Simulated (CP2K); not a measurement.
# HfO2 (Fm-3m) in CP2K: settings compared, part 2 of 2

CP2K 2026.2. The steps go on from the part before.

## 3. Band structure, LDA

Contents of hfo2_bands.inp:

```
&GLOBAL
  PROJECT hfo2_bands
  RUN_TYPE ENERGY_FORCE
  PRINT_LEVEL LOW
&END GLOBAL
&FORCE_EVAL
  METHOD QS
  STRESS_TENSOR ANALYTICAL
  &DFT
    BASIS_SET_FILE_NAME BASIS_MOLOPT_UZH
    POTENTIAL_FILE_NAME POTENTIAL_UZH
    &MGRID
      CUTOFF 850
      REL_CUTOFF 60
      NGRIDS 4
    &END MGRID
    &QS
      METHOD GPW
      EPS_DEFAULT 1.0E-10
    &END QS
    &KPOINTS
      SCHEME MONKHORST-PACK 9 9 9
      GAMMA_CENTERED T
      SYMMETRY T
      SYMMETRY_BACKEND SPGLIB
    &END KPOINTS
    &SCF
      SCF_GUESS ATOMIC
      EPS_SCF 1.0E-6
      MAX_SCF 100
      ADDED_MOS 15
      CHOLESKY OFF
      EPS_EIGVAL 1.0E-7
      &DIAGONALIZATION ON
        ALGORITHM STANDARD
      &END DIAGONALIZATION
      &MIXING ON
        METHOD BROYDEN_MIXING
        ALPHA 0.4
        BETA 1.5
        NBUFFER 8
      &END MIXING
      &SMEAR ON
        METHOD FERMI_DIRAC
        ELECTRONIC_TEMPERATURE [K] 580.226
      &END SMEAR
    &END SCF
    &XC
      &XC_FUNCTIONAL
        &LDA_X
        &END LDA_X
        &LDA_C_PW
        &END LDA_C_PW
      &END XC_FUNCTIONAL
    &END XC
    &PRINT
      &KPOINTS ON
      &END KPOINTS
      &MULLIKEN ON
      &END MULLIKEN
      &MO ON
        ENERGIES T
        OCCUPATION_NUMBERS T
        &EACH
          QS_SCF 0
        &END EACH
        ADD_LAST NUMERIC
      &END MO
      &BAND_STRUCTURE
        FILE_NAME bands.bs
        ADDED_MOS 4
        &KPOINT_SET
          UNITS B_VECTOR
          NPOINTS 8
          SPECIAL_POINT GAMMA 0.00000000 0.00000000 0.00000000
          SPECIAL_POINT X 0.50000000 0.00000000 0.50000000
          SPECIAL_POINT W 0.50000000 0.25000000 0.75000000
          SPECIAL_POINT K 0.37500000 0.37500000 0.75000000
          SPECIAL_POINT GAMMA 0.00000000 0.00000000 0.00000000
          SPECIAL_POINT L 0.50000000 0.50000000 0.50000000
          SPECIAL_POINT U 0.62500000 0.25000000 0.62500000
          SPECIAL_POINT W 0.50000000 0.25000000 0.75000000
          SPECIAL_POINT L 0.50000000 0.50000000 0.50000000
          SPECIAL_POINT K 0.37500000 0.37500000 0.75000000
        &END KPOINT_SET
        &KPOINT_SET
          UNITS B_VECTOR
          NPOINTS 8
          SPECIAL_POINT U 0.62500000 0.25000000 0.62500000
          SPECIAL_POINT X 0.50000000 0.00000000 0.50000000
        &END KPOINT_SET
      &END BAND_STRUCTURE
    &END PRINT
  &END DFT
  &SUBSYS
    &CELL
      A 3.6168511858 0.0000000000 0.0000000000
      B 1.8084255929 3.1322850086 0.0000000000
      C 1.8084255929 1.0440950029 2.9531466269
      PERIODIC XYZ
    &END CELL
    &COORD
      Hf  0.0000000000 0.0000000000 0.0000000000
      O   5.4252767787 3.1322850086 2.2148599702
      O   1.8084255929 1.0440950029 0.7382866567
    &END COORD
    &KIND Hf
      BASIS_SET TZVP-MOLOPT-PBE-GTH-q12
      POTENTIAL GTH-PBE-q12
    &END KIND
    &KIND O
      BASIS_SET TZVP-MOLOPT-PBE-GTH-q6
      POTENTIAL GTH-PBE-q6
    &END KIND
    &PRINT
      &ATOMIC_COORDINATES ON
      &END ATOMIC_COORDINATES
      &CELL ON
      &END CELL
    &END PRINT
  &END SUBSYS
  &PRINT
    &FORCES ON
    &END FORCES
    &STRESS_TENSOR ON
    &END STRESS_TENSOR
  &END PRINT
&END FORCE_EVAL
```

Potentials or basis: POTENTIAL_UZH Hf GTH-PBE-q12, O GTH-PBE-q6; TZVP-MOLOPT-PBE-GTH basis.

Launch:

```console
OMP_NUM_THREADS=1 cp2k.psmp -i hfo2_bands.inp -o hfo2_bands.out
```

hfo2_bands.out:

```text

 CP2K| version string:                                       CP2K version 2026.2
 CP2K| Input file name                                            hfo2_bands.inp

 GLOBAL| Force Environment number                                              1
 GLOBAL| Basis set file name                                    BASIS_MOLOPT_UZH
 GLOBAL| Potential file name                                       POTENTIAL_UZH
 GLOBAL| MM Potential file name                                     MM_POTENTIAL
 GLOBAL| Coordinate file name                                      __STD_INPUT__
 GLOBAL| Method name                                                        CP2K
 GLOBAL| Project name                                                 hfo2_bands
 GLOBAL| Run type                                                   ENERGY_FORCE
 GLOBAL| FFT library                                                       FFTW3
 GLOBAL| Diagonalization library                                       ScaLAPACK
 GLOBAL| Cholesky decomposition library                                ScaLAPACK
 GLOBAL| DGEMM library                                                      BLAS
 GLOBAL| Direct generalized diagonalization requested                          F
 GLOBAL| Matrix multiplication library                                 ScaLAPACK
 GLOBAL| Global print level                                                  LOW
 GLOBAL| Total number of message passing processes                             1
 GLOBAL| Number of threads for this process                                    1
 GLOBAL| CPU model name                                                  UNKNOWN

 CELL| Volume [angstrom^3]:                                            33.456224
 CELL| Vector a [angstrom]:       3.617     0.000     0.000   |a| =     3.616851
 CELL| Vector b [angstrom]:       1.808     3.132     0.000   |b| =     3.616851
 CELL| Vector c [angstrom]:       1.808     1.044     2.953   |c| =     3.616851
 CELL| Angle (b,c), alpha [degree]:                                    60.000000
 CELL| Angle (a,c), beta  [degree]:                                    60.000000
 CELL| Angle (a,b), gamma [degree]:                                    60.000000
 CELL| Numerically orthorhombic:                                              NO
 CELL| Periodicity                                                           XYZ

 CELL_REF| Volume [angstrom^3]:                                        33.456224
 CELL_REF| Vector a [angstrom     3.617     0.000     0.000   |a| =     3.616851
 CELL_REF| Vector b [angstrom     1.808     3.132     0.000   |b| =     3.616851
[... 162 lines left out ...]
 MO|      5              -0.332028              -9.034941               2.000000
 MO|      6              -0.293251              -7.979757               2.000000
[... 459 lines left out ...]
 MO|     26               1.366035              37.171690               0.000000
 MO|     27               1.371129              37.310315               0.000000
 MO| Sum:                                                              24.000000
 MO| E(Fermi):            0.361543 a.u.          9.838098 eV

 [... the levels of further k-points ...]

 !-----------------------------------------------------------------------------!
                     Mulliken Population Analysis

 #  Atom  Element  Kind  Atomic population                           Net charge
       1     Hf       1          9.511567                              2.488433
       2     O        2          7.244215                             -1.244215
       3     O        2          7.244218                             -1.244218
 # Total charge                             24.000000                 -0.000000

 !-----------------------------------------------------------------------------!

 KPOINTS| Band Structure Calculation
 KPOINTS| Number of k-point sets                                               2
 KPOINTS| Number of added MOs/bands                                            4
 KPOINTS| Number of k-points in set    1                                      73
 KPOINTS| In units of b-vector [2pi/Bohr]
 KPOINTS| Special point     1       GAMMA     0.000000     0.000000     0.000000
 KPOINTS| Special point     2           X     0.500000     0.000000     0.500000
 KPOINTS| Special point     3           W     0.500000     0.250000     0.750000
 KPOINTS| Special point     4           K     0.375000     0.375000     0.750000
 KPOINTS| Special point     5       GAMMA     0.000000     0.000000     0.000000
 KPOINTS| Special point     6           L     0.500000     0.500000     0.500000
 KPOINTS| Special point     7           U     0.625000     0.250000     0.625000
 KPOINTS| Special point     8           W     0.500000     0.250000     0.750000
 KPOINTS| Special point     9           L     0.500000     0.500000     0.500000
 KPOINTS| Special point    10           K     0.375000     0.375000     0.750000
 KPOINTS| Number of k-points in set    2                                       9
 KPOINTS| In units of b-vector [2pi/Bohr]
 KPOINTS| Special point     1           U     0.625000     0.250000     0.625000
 KPOINTS| Special point     2           X     0.500000     0.000000     0.500000

 ENERGY| Total FORCE_EVAL ( QS ) energy [hartree]            -81.393641549797167

 FORCES| Atomic forces [hartree/bohr]
 FORCES|   Atom     x               y               z               |f|
 FORCES|      1 -1.10213087E-10  7.74074417E-09  9.05273228E-09   1.19114747E-08
 FORCES|      2  6.61991305E-10  4.65053500E-08  3.40324080E-08   5.76315070E-08
 FORCES|      3 -5.57202064E-10 -5.42392553E-08 -4.30913088E-08   6.92753072E-08
 FORCES| Sum    -5.42384517E-12  6.83882465E-12 -6.16852967E-12
 FORCES| Total atomic force                                       1.06882355E-11

 STRESS| Analytical stress tensor [bar]
 STRESS|                        x                   y                   z
 STRESS|      x       -1.76913025288E+05  -4.80684370239E-02   5.37892950005E-02
 STRESS|      y       -4.80684370239E-02  -1.76913092398E+05  -1.27584083150E-01
 STRESS|      z        5.37892950005E-02  -1.27584083150E-01  -1.76913186172E+05
 STRESS| 1/3 Trace                                            -1.76913101286E+05
 STRESS| Determinant                                          -5.53706965967E+15

 STRESS| Eigenvectors and eigenvalues of the analytical stress tensor [bar]
 STRESS|                        1                   2                   3
 STRESS| Eigenvalues  -1.76913276394E+05  -1.76913084545E+05  -1.76912942918E+05
 STRESS|      x          -0.071035546003      0.754794548016      0.652103627876
 STRESS|      y           0.555781962301      0.572819324811     -0.602481893092
 STRESS|      z           0.828287608011     -0.319629803691      0.460191728529
```

Results:

| Item | Value |
| --- | --- |
| Free energy | -2214.8336 eV |
| Pressure | -17.7 GPa |
| Band gap on the k mesh | 3.79 eV, indirect (least direct gap 3.90 eV) |
| Band gap along the path | 3.67 eV, direct |
| Mulliken charges | Hf +2.49; O -1.24 e |

Levels at the corners of the path, in eV from the valence-band top:
| point | band 8 | band 9 | band 10 | band 11 | band 12 | band 13 | band 14 | band 15 | band 16 | band 17 |
| --- | --- | --- | --- | --- | --- | --- | --- | --- | --- | --- |
| Γ | -5.23 | -5.23 | -0.59 | -0.59 | -0.59 | 3.83 | 3.83 | 5.46 | 10.33 | 10.33 |
| X | -3.43 | -3.43 | -1.45 | -1.45 | 0.00 | 3.67 | 5.43 | 6.52 | 8.10 | 8.10 |
| W | -5.01 | -2.50 | -2.50 | -1.31 | -0.20 | 4.71 | 5.08 | 6.97 | 6.97 | 8.25 |
| K | -3.97 | -3.31 | -2.16 | -1.25 | -0.33 | 4.21 | 5.36 | 6.80 | 7.45 | 8.39 |
| Γ | -5.23 | -5.23 | -0.59 | -0.59 | -0.59 | 3.83 | 3.83 | 5.46 | 10.33 | 10.33 |
| L | -4.21 | -3.00 | -2.73 | -1.81 | -1.81 | 4.53 | 4.53 | 6.88 | 8.94 | 9.32 |
| U | -3.97 | -3.31 | -2.16 | -1.25 | -0.33 | 4.21 | 5.36 | 6.80 | 7.45 | 8.39 |
| W | -5.01 | -2.50 | -2.50 | -1.31 | -0.20 | 4.71 | 5.08 | 6.97 | 6.97 | 8.25 |
| L | -4.21 | -3.00 | -2.73 | -1.81 | -1.81 | 4.53 | 4.53 | 6.88 | 8.94 | 9.32 |
| K | -3.97 | -3.31 | -2.16 | -1.25 | -0.33 | 4.21 | 5.36 | 6.80 | 7.45 | 8.39 |
| U | -3.97 | -3.31 | -2.16 | -1.25 | -0.33 | 4.21 | 5.36 | 6.80 | 7.45 | 8.39 |
| X | -3.43 | -3.43 | -1.45 | -1.45 | 0.00 | 3.67 | 5.43 | 6.52 | 8.10 | 8.10 |

Caveat: Mulliken charges move with the basis; the potentials were made for another functional, which shifts forces and pressure; spin-orbit coupling is left out, which moves the levels of the heavy elements; the mesh misses the band edges, which the band path finds closer together; the basis of atomic orbitals isn't converged, which shifts pressures, moduli and gaps.

## 4. Band structure, PBEsol

hfo2_bands.inp: that of step 3 with these lines changed.

```diff
@@ -49,6 +49,6 @@
       &XC_FUNCTIONAL
-        &LDA_X
-        &END LDA_X
-        &LDA_C_PW
-        &END LDA_C_PW
+        &GGA_X_PBE_SOL
+        &END GGA_X_PBE_SOL
+        &GGA_C_PBE_SOL
+        &END GGA_C_PBE_SOL
       &END XC_FUNCTIONAL
```

Launch:

```console
OMP_NUM_THREADS=1 cp2k.psmp -i hfo2_bands.inp -o hfo2_bands.out
```

The run converged. Its results:

| Quantity | Value |
| --- | --- |
| Free energy | -2215.9743 eV |
| Pressure | -13.9 GPa |
| Band gap on the k mesh | 3.87 eV, indirect (least direct gap 3.99 eV) |
| Band gap along the path | 3.76 eV, direct |
| Mulliken charges | Hf +2.53; O -1.27 e |

Levels at the corners of the path, in eV from the valence-band top:
| point | band 9 | band 10 | band 11 | band 12 | band 13 | band 14 | band 15 | band 16 |
| --- | --- | --- | --- | --- | --- | --- | --- | --- |
| Γ | -5.19 | -0.59 | -0.59 | -0.59 | 3.91 | 3.91 | 5.54 | 10.31 |
| X | -3.42 | -1.43 | -1.43 | 0.00 | 3.76 | 5.51 | 6.54 | 8.11 |
| W | -2.49 | -2.49 | -1.30 | -0.20 | 4.77 | 5.16 | 6.99 | 6.99 |
| K | -3.29 | -2.14 | -1.24 | -0.33 | 4.28 | 5.43 | 6.83 | 7.46 |
| Γ | -5.19 | -0.59 | -0.59 | -0.59 | 3.91 | 3.91 | 5.54 | 10.31 |
| L | -2.97 | -2.71 | -1.81 | -1.81 | 4.61 | 4.61 | 6.89 | 9.01 |
| U | -3.29 | -2.14 | -1.24 | -0.33 | 4.28 | 5.43 | 6.83 | 7.46 |
| W | -2.49 | -2.49 | -1.30 | -0.20 | 4.77 | 5.16 | 6.99 | 6.99 |
| L | -2.97 | -2.71 | -1.81 | -1.81 | 4.61 | 4.61 | 6.89 | 9.01 |
| K | -3.29 | -2.14 | -1.24 | -0.33 | 4.28 | 5.43 | 6.83 | 7.46 |
| U | -3.29 | -2.14 | -1.24 | -0.33 | 4.28 | 5.43 | 6.83 | 7.46 |
| X | -3.42 | -1.43 | -1.43 | 0.00 | 3.76 | 5.51 | 6.54 | 8.11 |

Caveat: Mulliken charges move with the basis; the potentials were made for another functional, which shifts forces and pressure; spin-orbit coupling is left out, which moves the levels of the heavy elements; the mesh misses the band edges, which the band path finds closer together; the basis of atomic orbitals isn't converged, which shifts pressures, moduli and gaps.

## 5. The runs side by side

| level | gap on the mesh (eV) | pressure (GPa) |
| --- | --- | --- |
| PBE | 4.00 | -7.9 |
| LDA | 3.79 | -17.7 |
| PBEsol | 3.87 | -13.9 |

Alike in all rows: task band structure; potentials or basis POTENTIAL_UZH Hf GTH-PBE-q12, O GTH-PBE-q6; TZVP-MOLOPT-PBE-GTH basis; no spin polarisation; cell as given; k mesh 9 × 9 × 9; smearing fermi-dirac 0.05 eV.

Caveats: spin-orbit coupling is left out, which moves the levels of the heavy elements; the mesh misses the band edges, which the band path finds closer together; the basis of atomic orbitals isn't converged, which shifts pressures, moduli and gaps; the potentials were made for another functional, which shifts forces and pressure (some runs).

Total energies depend on the potentials used, so only differences within one code and one set of settings carry meaning.
